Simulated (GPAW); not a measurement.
# CuO (Cccm) in GPAW: a series of runs

One crystal, CuO, is run at these levels: PBEsol, LDA; tasks: band structure.

Program: GPAW 26.7.0. These are calculated values, not measurements. Logs are shortened: lines on timing, memory, paths and dates and some standing lists are left out, and cuts for length are marked. The log counts tension as positive stress, the text compression.

## Step 1: The crystal as given

Symmetry: Cccm, No. 66, orthorhombic system. The conventional cell has a = 3.982 Å, b = 4.307 Å, c = 5.156 Å, α = 90.00°, β = 90.00°, γ = 90.00°. Cu (site symmetry 2/m) is surrounded by 4 O at 1.95 Å. Around O (site symmetry 222) lie 4 Cu at 1.95 Å.

Measurements of this composition are mostly on another form, of space group No. 15.

## Step 2: Band structure, PBEsol

File run.py:

```python
from ase import Atoms
from ase.dft.bandgap import bandgap
from ase.io import write
from ase.units import GPa
from gpaw import GPAW, PW, setup_paths

setup_paths.insert(0, '.')

atoms = Atoms(['Cu', 'Cu', 'O', 'O'],
              cell=[[1.990968, -2.15355, 0.0],
                    [1.990968, 2.15355, 0.0],
                    [0.0, 0.0, 5.155928]],
              scaled_positions=[[0.5, 0.0, 0.0],
                                [0.0, 0.5, 0.5],
                                [0.5, 0.5, 0.25],
                                [0.5, 0.5, 0.75]],
              pbc=True)

calc = GPAW(mode=PW(800),
            xc='PBEsol',
            kpts={'size': (6, 6, 4), 'gamma': True},
            occupations={'name': 'fermi-dirac', 'width': 0.05},
            nbands=33,
            convergence={'density': 1e-05, 'energy': 1e-05},
            maxiter=150,
            txt='gpaw.txt')
atoms.calc = calc
energy = atoms.get_potential_energy()
forces = atoms.get_forces()
stress = atoms.get_stress()
calc.write('gs.gpw')
write('result.traj', atoms)
print(f'Energy: {energy:.6f} eV')
print('Forces (eV/A):')
print(forces.round(4))
print('Stress (GPa):', (stress / GPa).round(3))
print('Fermi level:', round(calc.get_fermi_level(), 4), 'eV')
print(f'Gap: {bandgap(calc)[0]:.4f} eV, direct: {bandgap(calc, direct=True)[0]:.4f} eV')

path = atoms.cell.bandpath('GXSRAZGYX1A1TY,ZT', npoints=80, eps=1e-4)
bs_calc = calc.fixed_density(kpts=path, symmetry='off', nbands=47,
                             convergence={'bands': 'CBM+6.0', 'eigenstates': 1e-6}, txt='bands.txt')
bs = bs_calc.band_structure()
bs.write('bs.json')
print(f'Gap on the path: {bandgap(bs_calc)[0]:.4f} eV')
```

Potentials or basis: PAW data sets generated in the run's folder for this functional, pw.

The run is started by

```
$ gpaw-setup -f PBEsol Cu O
$ OMP_NUM_THREADS=1 python run.py
```

gpaw.txt:

```text
__  _  _
 | _ |_)|_||  |
 |__||  | ||/\| - 26.7.0

Input parameters:
  mode=PW(ecut=800.0),
  convergence={'density': 1e-05, 'energy': 1e-05},
  kpts=MonkhorstPack(size=(6, 6, 4), gamma=True),
  maxiter=150,
  nbands=33,
  occupations=Occupations(name='fermi-dirac', width=0.05),
  xc=XC(name='PBEsol')

Diagonalizing LCAO Hamiltonian
Converting LCAO to pw mode

         CO

          O

       Cu

Atoms  # Å, Bohr magnetons
|   | symbol |        x |         y |        z |    initial magnetic moments |
|---|--------|----------|-----------|----------|-----------------------------|
| 0 |     Cu | 0.995484 | -1.076775 | 0.000000 | ( 0.0000,  0.0000,  0.0000) |
| 1 |     Cu | 0.995484 |  1.076775 | 2.577964 | ( 0.0000,  0.0000,  0.0000) |
| 2 |      O | 1.990968 |  0.000000 | 1.288982 | ( 0.0000,  0.0000,  0.0000) |
| 3 |      O | 1.990968 |  0.000000 | 3.866946 | ( 0.0000,  0.0000,  0.0000) |

Unit cell  # Å
| periodic |        x |         y |        z |  lengths |    angles |
|----------|----------|-----------|----------|----------|-----------|
|      yes | 1.990968 | -2.153550 | 0.000000 | 2.932871 | 90.000000 |
|      yes | 1.990968 |  2.153550 | 0.000000 | 2.932871 | 90.000000 |
|      yes | 0.000000 |  0.000000 | 5.155928 | 5.155928 | 94.492917 |

Number of symmetries: 4
Symmetry operations  # r_c * U_cc + t_c -> r_c
|   | kind |            matrix            |
|---|------|------------------------------|
| 0 |  E   |  1, 0, 0,  0, 1, 0,  0, 0, 1 |
| 1 |  σ   |  1, 0, 0,  0, 1, 0,  0, 0,-1 |
| 2 |  C2  | -1, 0, 0,  0,-1, 0,  0, 0, 1 |
| 3 |  i   | -1, 0, 0,  0,-1, 0,  0, 0,-1 |

BZ-sampling:
  Number of BZ points: 144
  Number of IBZ points: 60

  Monkhorst-Pack size: [6, 6, 4]
  Monkhorst-Pack shift: [0.08333333333333333, 0.08333333333333333, 0.125]

K-points  # in reciprocal-cell coordinates
|     |                                coordinates |     weight |
|-----|--------------------------------------------|------------|
|   0 | (  0.00000000,   0.00000000,   0.00000000) | 0.00694444 |
|   1 | (  0.00000000,   0.00000000,   0.25000000) | 0.01388889 |
|   2 | (  0.00000000,   0.00000000,   0.50000000) | 0.00694444 |
|   3 | (  0.00000000,   0.16666667,   0.00000000) | 0.01388889 |
|   4 | (  0.00000000,   0.16666667,   0.25000000) | 0.02777778 |
|   5 | (  0.00000000,   0.16666667,   0.50000000) | 0.01388889 |
|   6 | (  0.00000000,   0.33333333,   0.00000000) | 0.01388889 |
|   7 | (  0.00000000,   0.33333333,   0.25000000) | 0.02777778 |
|   8 | (  0.00000000,   0.33333333,   0.50000000) | 0.01388889 |
|   9 | (  0.00000000,   0.50000000,   0.00000000) | 0.00694444 |
| ... |                                            |            |
|  59 | (  0.50000000,   0.50000000,   0.50000000) | 0.00694444 |

Plane wave coefficients: 2288
Cutoff: 800.0 eV

Spin-components: 1 (collinear spins)
Bands:           33
Projectors:      22
Spin-degeneracy: 2
Datatype:        complex128

Parallelization:
  kpt:    1
  domain: 1
  band:   1

Density:
  Valence electrons: 34.0
  Components: 1
  Grid points: [20 20 35]
  Charge: 0.0  # |e|

Potential:
  Grid points: [20 20 35]

species:
  Cu:
    name:    Copper
    Z:       29.0
    valence: 11
    core:    18
    charge:  0.0  # [|e|]
    compensation charges:
      type: gauss
      rc: 0.33  # [Å]
      lmax: 2
    cutoffs:
      filter: 2.06  # [Å]
      core: 2.43  # [Å]
    projectors
    | kind |    occ | energy [eV] | rcut [Å] |
    |------|--------|-------------|----------|
    |   4s |  1.000 |      -4.607 |    1.164 |
    |   4p |  0.000 |      -0.637 |    1.164 |
    |   3d | 10.000 |      -5.060 |    1.058 |
    |    s |        |      22.604 |    1.164 |
    |    p |        |      26.574 |    1.164 |
    |    d |        |      22.151 |    1.058 |

    Using partial waves for Cu as LCAO basis

  O:
    name:    Oxygen
    Z:       8.0
    valence: 6
    core:    2
    charge:  0.0  # [|e|]
    compensation charges:
      type: gauss
      rc: 0.21  # [Å]
      lmax: 2
    cutoffs:
      filter: 1.17  # [Å]
      core: 0.83  # [Å]
    projectors
    | kind |    occ | energy [eV] | rcut [Å] |
    |------|--------|-------------|----------|
    |   2s |  2.000 |     -23.808 |    0.688 |
    |   2p |  4.000 |      -8.972 |    0.598 |
    |    s |        |       3.404 |    0.688 |
    |    p |        |      18.239 |    0.598 |
    |    d |        |       0.000 |    0.619 |

    Using partial waves for O as LCAO basis

Reference energy: -94036.894853  # eV

eigensolver:
  PPCG
  Converge bands: occupied
  niter=2

density mixing:
  MSR1-Mixer
  Pratt-step length: 0.05
  Maximum mixing coefficient: 0.75
  Old densities: 10
  SVD Regularization: 0.005
  Good broyden scale: 1.0
  Trust region scale: 1.0
  Backstep threshold: 4.0
  History deletion threshold: 6.0
  Fourier metric: weight=20.0, sigma=0.015

occupation numbers:
  Fermi-Dirac:
    width: 0.0500  # eV

poisson solver:
  ecut: 6400.0  # eV

xc functional:
  name: PBEsol with 2 nearest neighbor stencil

convergence criteria:
- Maximum integral of absolute [dens]ity change: 1e-05 electrons / valence electron
- Maximum [total energy] change in last 3 cyles: 1e-05 eV / valence electron
- Maximum integral of absolute [eigenst]ate change: 4e-08 eV^2 / valence electron
maximum number of iterations: 150

SCF iterations
|iter     | |      energy | eigst |  dens |
|---------|-|-------------|-------|-------|
|iter:   1| |  -27.776193 | +0.21 |       |
|iter:   2| |  -25.167582 | -1.79 | -0.88 |
|iter:   3| |  -21.748091 | -1.21 | -0.99 |
|iter:   4| |  -21.699192 | -3.47 | -1.60 |
|iter:   5| |  -21.665646 | -3.27 | -1.76 |
|iter:   6| |  -21.687554 | -3.58 | -2.36 |
|iter:   7| |  -21.661020 | -3.88 | -2.04 |
|iter:   8| |  -21.660960 | -5.81 | -2.98 |
|iter:   9| |  -21.660967c| -5.84 | -3.16 |
|iter:  10| |  -21.660962c| -7.51c| -4.09 |
|iter:  11| |  -21.660962c| -7.51c| -4.70 |
|iter:  12| |  -21.660962c| -8.26c| -5.17c|

Converged in 12 steps
Energy contributions relative to reference atoms: (reference = -94036.894853)

Energy contributions:
  Kinetic:         -10.716047
  Coulomb:           2.876802
  Zero:              0.649753
  External:          0.000000
  Xc:              -14.464376
  Entropy:          -0.014189
  Spinorbit:         0.000000
  ----------------------------
  Free energy:     -21.668056
  Extrapolated:    -21.660962

dipole moment: (-8.681139, 0.000001, -11.240593)  # |e|*Ang

Fermi level: 5.497
Eigenvalues  # (at kpt = [0.000, 0.000, 0.000])
| band index |      eig [eV] | occ [0-2] |
|------------|---------------|-----------|
|          0 |       -14.221 |     2.000 |
|        ... |               |           |
|          8 |         2.211 |     2.000 |
|          9 |         2.496 |     2.000 |
|         10 |         2.984 |     2.000 |
|         11 |         3.072 |     2.000 |
|         12 |         3.122 |     2.000 |
|         13 |         3.132 |     2.000 |
[... 8 lines left out ...]
|         22 |        19.879 |     0.000 |
|         23 |        19.988 |     0.000 |
|        ... |               |           |
|         32 |        29.659 |     0.000 |

No gap
No difference between direct/indirect transitions

Forces  # eV/Ang
|       x |       y |        z |
|---------|---------|----------|
| 0.00000 | 0.00000 |  0.00000 |  # Cu   0
| 0.00000 | 0.00000 |  0.00000 |  # Cu   1
| 0.00000 | 0.00000 | -0.00004 |  # O    2
| 0.00000 | 0.00000 |  0.00004 |  # O    3

Stress tensor  # eV/Ang^3
|         x |         y |        z |
|-----------|-----------|----------|
|  0.018251 | -0.000001 | 0.000000 |
| -0.000001 |  0.025283 | 0.000000 |
|  0.000000 |  0.000000 | 0.026336 |

# Writing to gs.gpw (mode='')
```

It took 2.5 min on 1 thread of Arm Neoverse V1, shared host; peak memory 0.47 GiB.

Results:

* Free energy: -21.6681 eV
* Pressure: -3.7 GPa
* Band gap along the path: none (metal or under the smearing width)

Stress tensor (GPa, compression positive):
```
-2.92  0.00  0.00
 0.00 -4.05  0.00
 0.00  0.00 -4.22
```

Levels at the corners of the path, in eV from the Fermi level:
```csv
point,band 14,band 15,band 16,band 17,band 18,band 19,band 20
Γ,-2.36,-2.30,-1.90,0.58,0.76,1.35,5.99
X,-2.33,-1.61,-1.25,-1.23,1.10,2.24,6.95
S,-1.87,-1.57,-1.50,0.20,0.45,3.59,5.87
R,-2.33,-2.00,-1.82,-0.17,0.67,4.25,5.86
A,-1.92,-1.43,-1.43,-0.52,-0.52,4.01,4.01
Z,-2.28,-1.54,-1.54,0.10,0.10,3.43,3.43
Γ,-2.36,-2.30,-1.90,0.58,0.76,1.35,5.99
Y,-2.33,-1.63,-1.21,-1.16,1.12,2.08,7.17
X1,-2.33,-1.61,-1.25,-1.23,1.10,2.24,6.95
A1,-1.92,-1.43,-1.43,-0.52,-0.52,4.01,4.01
T,-1.90,-1.41,-1.41,-0.53,-0.53,3.96,3.96
Y,-2.33,-1.63,-1.21,-1.16,1.12,2.08,7.17
Z,-2.28,-1.54,-1.54,0.10,0.10,3.43,3.43
T,-1.90,-1.41,-1.41,-0.53,-0.53,3.96,3.96
```

Caveat: with this Cu data set, volumes or pressures lay over 1.5 % or 2 GPa off other programs in two to four cells of ten; the run has no spin polarisation; semilocal functionals often make such compounds metallic where correlation or magnetic order opens a gap, which also shifts bond lengths.

## Step 3: Band structure, LDA

run.py, as its differences from that of step 2:

```diff
@@ -4,5 +4,3 @@
 from ase.units import GPa
-from gpaw import GPAW, PW, setup_paths
-
-setup_paths.insert(0, '.')
+from gpaw import GPAW, PW
 
@@ -19,3 +17,3 @@
 calc = GPAW(mode=PW(800),
-            xc='PBEsol',
+            xc='LDA',
             kpts={'size': (6, 6, 4), 'gamma': True},
```

Potentials or basis: the program's PAW data sets (release 1.2.1) made for this functional, pw.

The run is started by

```
$ OMP_NUM_THREADS=1 python run.py
```

It took 2.5 min on 1 thread of Arm Neoverse V1, shared host; peak memory 0.46 GiB.

It converged, with:

| Quantity | Value |
| --- | --- |
| Free energy | -23.5814 eV |
| Pressure | -10.9 GPa |
| Band gap along the path | none (metal or under the smearing width) |

Stress tensor (GPa, compression positive):
```
 -8.95   0.00   0.00
  0.00 -10.86   0.00
  0.00   0.00 -12.87
```

Levels at the corners of the path, in eV from the Fermi level:
| point | band 13 | band 14 | band 15 | band 16 | band 17 | band 18 | band 19 | band 20 |
| --- | --- | --- | --- | --- | --- | --- | --- | --- |
| Γ | -2.38 | -2.37 | -2.30 | -1.90 | 0.57 | 0.76 | 1.41 | 6.07 |
| X | -2.34 | -2.33 | -1.62 | -1.24 | -1.23 | 1.09 | 2.26 | 6.93 |
| S | -2.26 | -1.87 | -1.57 | -1.49 | 0.20 | 0.45 | 3.57 | 5.86 |
| R | -2.36 | -2.34 | -2.00 | -1.83 | -0.17 | 0.67 | 4.26 | 5.82 |
| A | -1.92 | -1.92 | -1.43 | -1.43 | -0.52 | -0.52 | 4.02 | 4.02 |
| Z | -2.27 | -2.27 | -1.53 | -1.53 | 0.09 | 0.09 | 3.46 | 3.46 |
| Γ | -2.38 | -2.37 | -2.30 | -1.90 | 0.57 | 0.76 | 1.41 | 6.07 |
| Y | -2.35 | -2.33 | -1.65 | -1.21 | -1.16 | 1.11 | 2.10 | 7.15 |
| X1 | -2.34 | -2.33 | -1.62 | -1.24 | -1.23 | 1.09 | 2.26 | 6.93 |
| A1 | -1.92 | -1.92 | -1.43 | -1.43 | -0.52 | -0.52 | 4.02 | 4.02 |
| T | -1.90 | -1.90 | -1.41 | -1.41 | -0.54 | -0.54 | 3.97 | 3.97 |
| Y | -2.35 | -2.33 | -1.65 | -1.21 | -1.16 | 1.11 | 2.10 | 7.15 |
| Z | -2.27 | -2.27 | -1.53 | -1.53 | 0.09 | 0.09 | 3.46 | 3.46 |
| T | -1.90 | -1.90 | -1.41 | -1.41 | -0.54 | -0.54 | 3.97 | 3.97 |

Caveat: with this Cu data set, volumes or pressures lay over 1.5 % or 2 GPa off other programs in two to four cells of ten; the run has no spin polarisation; semilocal functionals often make such compounds metallic where correlation or magnetic order opens a gap, which also shifts bond lengths.
